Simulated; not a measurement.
# BN: the equilibrium cell

The task: find the equilibrium cell of BN, and whether it has a gap.

The COD entry's cell or inner coordinates are ideal or old and differ from later refinements, so a difference from it is no clean test against experiment.

Computed with an electronic-structure code (DFT PBE+D3(BJ), scalar-relativistic, plane waves, PAW, unless a step's input says otherwise).

## (1) The structure to begin with

It takes space group P6_3/mmc (No. 194, hexagonal). The conventional cell has a = 2.498 Å, b = 2.498 Å, c = 6.636 Å, α = 90.00°, β = 90.00°, γ = 120.00°. B (site symmetry -6m2) has 3 N at 1.44 Å as nearest neighbours. Around N (site symmetry -6m2) lie 3 B at 1.44 Å.

Coordinates:

```cif
data_structure
_symmetry_space_group_name_H-M 'P 1'
_symmetry_Int_Tables_number 1
_cell_length_a 2.4982
_cell_length_b 2.4982
_cell_length_c 6.6357
_cell_angle_alpha 90.000
_cell_angle_beta 90.000
_cell_angle_gamma 120.000
_cell_volume 35.87
loop_
_atom_site_label
_atom_site_type_symbol
_atom_site_fract_x
_atom_site_fract_y
_atom_site_fract_z
_atom_site_occupancy
B1 B 0.33333 0.66667 0.25000 1
B2 B 0.66667 0.33333 0.75000 1
N1 N 0.33333 0.66667 0.75000 1
N2 N 0.66667 0.33333 0.25000 1
```

Source of the structure: the Crystallography Open Database.

(A quick probe on a coarse mesh, which set the mesh and smearing, is not shown.)

## (3) Full relaxation

Input file input.yaml:

```yaml
crystal:
  lattice:
    - [2.49824, 0.0, 0.0]
    - [-1.24912, 2.1635393048, 0.0]
    - [0.0, 0.0, 6.6357]
  atoms:
    - { symbol: B, position: [0.3333333333, 0.6666666667, 0.25] }
    - { symbol: B, position: [0.6666666667, 0.3333333333, 0.75] }
    - { symbol: "N", position: [0.3333333333, 0.6666666667, 0.75] }
    - { symbol: "N", position: [0.6666666667, 0.3333333333, 0.25] }
basis:
  ecutwfc: 420
kpoints:
  mp_grid: { grid: [12, 12, 4] }
hamiltonian:
  xc: pbe
  dispersion: d3bj
scf:
  occupations: { method: gaussian, width: 0.02 }
output:
  forces: true
  stress: true
  eigenvalues: true
  write_density: true
  write_potential: true
  elf: true
  volumetric_format: npy
relax:
  adjacent_minimum: "off"
  f_tol: 0.005
  max_steps: 80
  cell: { stress_tol: 0.05 }
```

Started as:

```sh
$ dft run input.yaml --threads 1 --pin off --max-ram 2560MiB --backend cpu --events-out ev --progress --plain --runs-dir out
```

What does the calculation give? Wanted: relaxed cell; volume; energy, smearing taken to zero; gap on the mesh; remaining pressure.

**Answer**, as computed:

```
                      quantity                                                                       value
                  relaxed cell  a = 2.506 Å, b = 2.506 Å, c = 6.614 Å, α = 90.00°, β = 90.00°, γ = 120.00°
          space group (0.01 Å)                                                          P6_3/mmc (No. 194)
                        volume                                                                9.00 Å³/atom
energy, smearing taken to zero                                                           -271.3431 eV/atom
               gap on the mesh                                                                     4.27 eV
            remaining pressure                                                                    0.00 GPa
```

Relaxation left the volume within 0.5 % of the start. Measured lattice constant a of BN: 2.504 Å (a printed reference work, textbook). This calculation gives 2.506 Å (+0.1 %). A measured lattice constant c of BN is 6.6612 Å (a printed reference work, textbook); the calculated 6.614 Å misses it by -0.7 %. That is the cell relaxed with PBE+D3(BJ), without thermal expansion or zero-point motion. The mesh shows a gap of 4.27 eV. 

The gaps are Kohn-Sham values of a semilocal functional, not quasiparticle or optical gaps. Such gaps usually fall short of the measured ones.

**Sources of the measured values.**

Q: Is the gap direct or indirect, and at what energy does it appear?

A: In bulk crystals it is indirect. Photoluminescence at 8 K from crystals grown at high pressure and temperature shows phonon-assisted lines at 5.76, 5.79, 5.86 and 5.89 eV, which the authors take as proof of an indirect gap [3]. Reflectance of a bulk crystal at 10 K has a maximum at 6.1 eV, assigned to direct excitons [6]. A film laid down on sapphire by pulsed laser deposition absorbs most strongly near 214 nm at room temperature, and a Tauc plot was read as a direct gap of about 5.95 eV [8]. That reading is doubtful as a band gap, since the Tauc construction assumes band-to-band absorption without excitonic effects and the edge here is strongly excitonic. An exciton lies below the quasiparticle gap of its own kind, direct or indirect, by its binding energy, some tenths of an eV, and the phonon-assisted lines lie lower still by the energy of the emitted phonon.

Q: How wide are the valence bands?

A: Angle-resolved photoemission at 25 K, on a bulk-like flake exfoliated onto Nb-doped TiO₂, gives 6.8 eV for the π band and 19.4 eV for the π and σ bands together [5].

Q: What are the zone-centre phonon frequencies?

A: The high-frequency in-plane E₂g Raman mode lies at 1366.6 ± 0.2 cm⁻¹ as a mean over six bulk crystals [1], and at 1365.46 ± 0.04 cm⁻¹ in a floating-zone crystal of natural isotopic composition at 295 K [2]. The difference of 1.1 cm⁻¹ exceeds both stated errors and may come from spectrometer calibration. The interlayer shear mode of the same floating-zone crystal is at 51.78 ± 0.09 cm⁻¹ [2]. The infrared-active in-plane E₁u TO mode, fitted to room-temperature reflectance of three epitaxial films on sapphire between 8 and 60 nm thick, falls between 1367.15 and 1368.66 cm⁻¹ [7]; strain may contribute to this spread.

Q: How strongly do the layers bind?

A: Force microscopy on small mesas in ambient air at room temperature gives a cohesion energy of 0.326 ± 0.026 J/m² when the layers are pulled apart and 0.372 ± 0.015 J/m² when they are sheared [4]. The authors suggest that a little friction raises the shear result [4]. The first value is therefore the better one to set beside a calculated interlayer binding energy.

Q: What does pressure do?

A: Earlier work quoted in [3] found that the absorption edge moves down by 36 ± 1 meV/GPa up to 2.3 GPa. Other earlier measurements, also quoted there, show the high- and low-frequency E₂g modes rising by about 4 and 5 cm⁻¹/GPa between 0 and 11 GPa, and place the change to wurtzite BN near 13 GPa [3]. That pressure probably marks a kinetic onset on compression, so it is not a test of the enthalpy crossing between the two phases.

Sources

[1] "Raman Signature and Phonon Dispersion of Atomically Thin Boron Nitride" (2020, arXiv:2008.01656)
[2] "Growth of hexagonal BN crystals by traveling-solvent floating zone" (2024, arXiv:2412.17195)
[3] "Spontaneous emission of color centers at 4eV in hexagonal boron nitride under hydrostatic pressure" (2019, arXiv:1905.07985)
[4] "Direct measurements of interfacial adhesion in 2D materials and van der Waals heterostructures in ambient air" (2020, doi:10.1038/s41467-020-19411-7)
[5] "Electronic Structure of Exfoliated and Epitaxial Hexagonal Boron Nitride" (2018, arXiv:1807.11252)
[6] "Direct band-gap crossover in epitaxial monolayer boron nitride" (2019, doi:10.1038/s41467-019-10610-5)
[7] "Temperature induced giant shift of phonon energy in epitaxial boron nitride layers" (2022, arXiv:2204.12905)
[8] "Unidirectional domain growth of hexagonal boron nitride thin films" (2022, arXiv:2208.09469)

A printed reference work, textbook reports, for a bulk crystal of BN: lattice constant a 2.504 Å; lattice constant c 6.6612 Å.

Wall-clock times with 4 atoms in the input: PBE+D3(BJ) single point, 1.6 s; PBE+D3(BJ) cell relaxation, 16 s. They ran on one thread of Arm Neoverse N1. The times give a sense of scale, and aren't a controlled comparison. The hosts were shared, and the program was a development build.
